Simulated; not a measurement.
# A free layer of ZrCl2

One table from this session's results is given with a row withheld; the runs are named, their logs left out.

Computed with an electronic-structure code (DFT PBE+D3(BJ), scalar-relativistic, plane waves, PAW, unless a step's input says otherwise).

3 further runs of the same task are left out: 3 set aside as unsound or not needed.

### The starting structure

It takes space group P-6m2 (No. 187, hexagonal). Conventional cell: a = 3.376 Å, b = 3.376 Å, c = 32.847 Å, α = 90.00°, β = 90.00°, γ = 120.00°. Around Cl (site symmetry 3m) lie 3 Zr at 2.60 Å. Zr (site symmetry -6m2) has 6 Cl at 2.60 Å as nearest neighbours.

Structure file:

```cif
data_structure
_symmetry_space_group_name_H-M 'P 1'
_symmetry_Int_Tables_number 1
_cell_length_a 3.3764
_cell_length_b 3.3764
_cell_length_c 32.8469
_cell_angle_alpha 90.000
_cell_angle_beta 90.000
_cell_angle_gamma 120.000
_cell_volume 324.29
loop_
_atom_site_label
_atom_site_type_symbol
_atom_site_fract_x
_atom_site_fract_y
_atom_site_fract_z
_atom_site_occupancy
Cl1 Cl 0.33333 0.66667 0.44766 1
Zr1 Zr 0.66667 0.33333 0.50000 1
Cl2 Cl 0.33333 0.66667 0.55234 1
```

The sheet was relaxed beforehand at this level: -6348.5689 eV a cell, gap on the mesh 0.96 eV, ionisation potential 4.01 eV, electron affinity 3.05 eV.

Set-up of the first run:

Along c the cell is not periodic, so the sheet has no images above or below.

Contents of input.yaml:

```yaml
crystal:
  lattice:
    - [3.3764154248, 0.0, 0.0]
    - [-1.6882077124, 2.9240615316, 0.0]
    - [0.0, 0.0, 32.8469168346]
  atoms:
    - { symbol: Cl, position: [0.3333333333, 0.6666666667, 0.4476595158] }
    - { symbol: Zr, position: [0.6666666667, 0.3333333333, 0.5] }
    - { symbol: Cl, position: [0.3333333333, 0.6666666667, 0.5523404842] }
  periodic: [true, true, false]
basis:
  ecutwfc: 420
kpoints:
  mp_grid: { grid: [9, 9, 1] }
  band_path:
    path:
      - [0, 0, 0]
      - [0.5, 0, 0]
      - [0.333333333333, 0.333333333333, 0]
      - [0, 0, 0]
    npoints: 16
hamiltonian:
  xc: pbe
  dispersion: d3bj
scf:
  occupations: { method: gaussian, width: 0.02 }
output:
  forces: true
  stress: true
  eigenvalues: true
  populations: true
  dos: { projected: true, de: 0.02, nscf_kmesh: { grid: [18, 18, 1] } }
  bader: true
```

Steps of the session up to this table: Electronic structure of the layer; +2 % Biaxial strain; Biaxial strain: -2 %; Biaxial strain: +4 %; -4 % Biaxial strain; +7 % Biaxial strain.

One of the session's tables, all rows but one given; the rest of the session is left out.

It belongs to the step «Response to biaxial strain». 

```
strain (%)  energy (meV/cell)  thickness (Å)
        -4              109.0          3.554
        -2               26.0          3.496
         0                0.0          3.438
        +2                  ?              ?
        +4               91.0          3.329
        +7              262.6          3.258
```

Q: Estimate the row for strain (%) = +2 from the others.

Worked estimate for «energy (meV/cell)». A straight line through the neighbours (0, 0.0) and (4, 91.0) gives 0.0 + (91.0 − 0.0) × (2 − 0) / (4 − 0) = 45.5; a parabola fitted to 4 rows on both sides gives 24.7.

As computed: energy (meV/cell): 23.7; thickness (Å): 3.381. In «energy (meV/cell)» the line misses by +21.8 and the parabola by +1.0.

Limits of these values: Warnings in the runs' records: stress scf threshold loose, structure snapped to symmetry.

Timing: 10 of the runs behind this (inputs of 3 atoms) needed 3.8 to 53 s of wall time each (median 32 s), on one thread of Arm Neoverse V1 (where recorded). Of these: PBE+D3(BJ) single point (2 runs), 3.8 to 40 s each; PBE+D3(BJ) relaxation (5 runs), 27 to 42 s each; PBE+D3(BJ) cell relaxation (2 runs), 31 to 53 s each. Launch command of the longest: `dft run input.yaml --threads 1 --pin off --max-ram 2560MiB --backend cpu --events-out ev --progress --plain --runs-dir out`. The times give a sense of scale, and aren't a controlled comparison. Some hosts were shared, so the times are rough. The program was a development build.
